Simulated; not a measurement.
# HoClO: single run

The command:

```bash
dft run input.yaml --threads 1 --pin off --max-ram 2560MiB --backend cpu --events-out ev --progress --plain --runs-dir out
```

input.yaml:

```yaml
crystal:
  lattice:
    - [3.956522, 0.0, 0.0]
    - [0.0, 3.956522, 0.0]
    - [0.0, 0.0, 6.709725]
  atoms:
    - { symbol: Ho, position: [0.0, 0.5, 0.17] }
    - { symbol: Ho, position: [0.5, 0.0, 0.83] }
    - { symbol: O, position: [0.0, 0.0, 0.0] }
    - { symbol: O, position: [0.5, 0.5, 0.0] }
    - { symbol: Cl, position: [0.0, 0.5, 0.63] }
    - { symbol: Cl, position: [0.5, 0.0, 0.37] }
kpoints:
  mp_grid: { grid: [5, 5, 3], shift: [0, 0, 0] }
magnetization:
  spin_polarized: true
scf:
  occupations: { method: fermi_dirac }
  mixing: { algorithm: anderson, beta: 0.95, ndim: 1, preconditioner: none }
  max_iter: 60
hamiltonian:
  pseudopotentials: { kind: paw }
  xc: pbe
  hubbard:
    projectors: all-electron-ortho-atomic
    sites: [{ species: Ho, l: f, u_eff: 7.3 }]
    double_counting: amf
basis:
  ecutwfc: 420
output:
  forces: true
  stress: true
  eigenvalues: true
```

Origin of the cell: a database entry, scaled a little.

The smearing width isn't typed, so it takes its default of 0.1 eV.

Output (shortened):

```
Ho: projections on atomic orbitals take those of the free atom [Kr 4d10] 4f11 5s2 5p6 5d0 6s2, of charge +0.00 (hamiltonian.pseudopotentials.projection_atoms); the dataset's partial waves lea […]
O: projections on atomic orbitals take those of the free atom [He] 2s2 2p4, of charge +0.00 (hamiltonian.pseudopotentials.projection_atoms); the dataset's partial waves leave at most 1.9e-8 o […]
Cl: projections on atomic orbitals take those of the free atom [Ne] 3s2 3p5, of charge +0.00 (hamiltonian.pseudopotentials.projection_atoms); the dataset's partial waves leave at most 2.1e-7 […]
band count auto-derived: 44 (N_el = 68.0; filled up to band 34; 41 by the electrons, moments and atoms)
Pseudopotentials: kind: paw
Pseudopotential: Ho, paw, valence charge 21, recommended cutoff 420 eV (normal), Ho.paw
Pseudopotential: O, paw, valence charge 6, recommended cutoff 420 eV (normal), O.paw
Pseudopotential: Cl, paw, valence charge 7, recommended cutoff 420 eV (normal), Cl.paw
Functional definition: PBE
  exchange = pbe_x(kappa = kappa, mu = beta*pi^2/3)
  correlation = pbe_c(beta = beta)
Crystal: 6 atoms, lattice volume = 105.034 Å³
[… 11 lines left out …]
Initial density: superposition of atomic densities (chi_scale 0.1, normalization cell, long waves kept (reshape's long-wave potential 0.06 eV rms))
Functional: x = pbe(κ = 0.804, μ = 0.219515), c = pbe(β = 0.066725)
SCF iter   1: F=—  HF=-25971.522916 eV  Δρ=2.85e-1  dr2=4.96e2  dr2_m=0.00e0  M=0.000 μB ∫|m|=0.000 μB  defer=4
SCF iter   2: F=—  HF=-29194.880938 eV  Δρ=1.28e0  dr2=1.56e4  dr2_m=0.00e0  M=0.000 μB ∫|m|=0.000 μB  defer=85
SCF iter   3: F=—  HF=-46069.198042 eV  Δρ=1.97e0  dr2=2.65e4  dr2_m=0.00e0  M=0.000 μB ∫|m|=0.000 μB  defer=32
SCF iter   4: F=—  HF=-41934.458539 eV  Δρ=1.99e0  dr2=2.56e4  dr2_m=0.00e0  M=0.000 μB ∫|m|=0.000 μB  defer=116
[… 52 lines left out …]
SCF iter  57: F=—  HF=-43732.726400 eV  Δρ=2.05e0  dr2=2.58e4  dr2_m=0.00e0  M=0.000 μB ∫|m|=0.000 μB  defer=120
SCF iter  58: F=—  HF=-44579.017288 eV  Δρ=2.05e0  dr2=2.58e4  dr2_m=0.00e0  M=0.000 μB ∫|m|=0.000 μB
SCF iter  59: F=—  HF=-43735.639727 eV  Δρ=2.05e0  dr2=2.58e4  dr2_m=0.00e0  M=0.000 μB ∫|m|=0.000 μB
SCF iter  60: F=—  HF=-44582.466425 eV  Δρ=2.05e0  dr2=2.58e4  dr2_m=0.00e0  M=0.000 μB ∫|m|=0.000 μB
Error: did not converge after 60 iterations: dr2 = 2.58e4 (threshold 1.00e-7), under the density mixer `anderson`; the orbitals of its last iteration put 8.58e0 electrons in one spin orbital […]
Occupation matrices written to <dir>
```

Why did it fail?

It holds mixing far too strong: `scf.mixing` typed as { algorithm: anderson, beta: 0.95, ndim: 1, preconditioner: none }. The run did not converge.

The run took 3.1 min on 1 thread of Intel(R) Xeon(R) 6975P-C (Granite Rapids), on a shared host, peak memory 0.55 GiB, from the program's own first density.
